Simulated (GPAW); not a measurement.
Crystal: SnSe.

```
Sn Se
1.0
     0.00000    3.01000    3.01000
     3.01000    0.00000    3.01000
     3.01000    3.01000    0.00000
Sn Se
1 1
Direct
  0.00000 0.00000 0.00000
  0.50000 0.50000 0.50000
```

Measurements of this composition are mostly on another form, of space group No. 62.

* Program: GPAW 26.7.0
* Task: single point
* Functional: PBEsol
* Potentials or basis: PAW data sets generated in the run's folder for this functional
* Cutoff: 600 eV
* Basis: pw
* k mesh: 8 × 8 × 8
* Occupations: fermi-dirac, width 0.05 eV
* Spin: no spin polarisation

On this cell: pressure -2.1 GPa; band gap on the k mesh 0.66 eV, direct.

The same run follows on a disturbed copy (atoms moved at random, drawn with an rms of 0.05 Å):

```
Sn Se
1.0
     0.00000    3.01000    3.01000
     3.01000    0.00000    3.01000
     3.01000    3.01000    0.00000
Sn Se
1 1
Direct
  0.98160 0.00231 0.00640
  0.49638 0.50511 0.50362
```

Question: What changes?

Answer: The energy moves by -0.1 meV/atom; pressure -2.0 GPa; band gap on the k mesh 0.65 eV, direct.

Forces in eV/Å, atoms in the order of the input:
```
Sn   0.000 -0.002 -0.002
Se   0.000  0.002  0.002
```

Caveats: spin-orbit coupling is left out, which moves the levels of the heavy elements.

A k mesh can miss the band edges.

Of two timed runs behind this (PBEsol single point; inputs of 2 atoms), the shorter needed 17 s of wall time and the longer 1.9 min, on one thread of Arm Neoverse V2. The hosts were shared, so the times are rough.
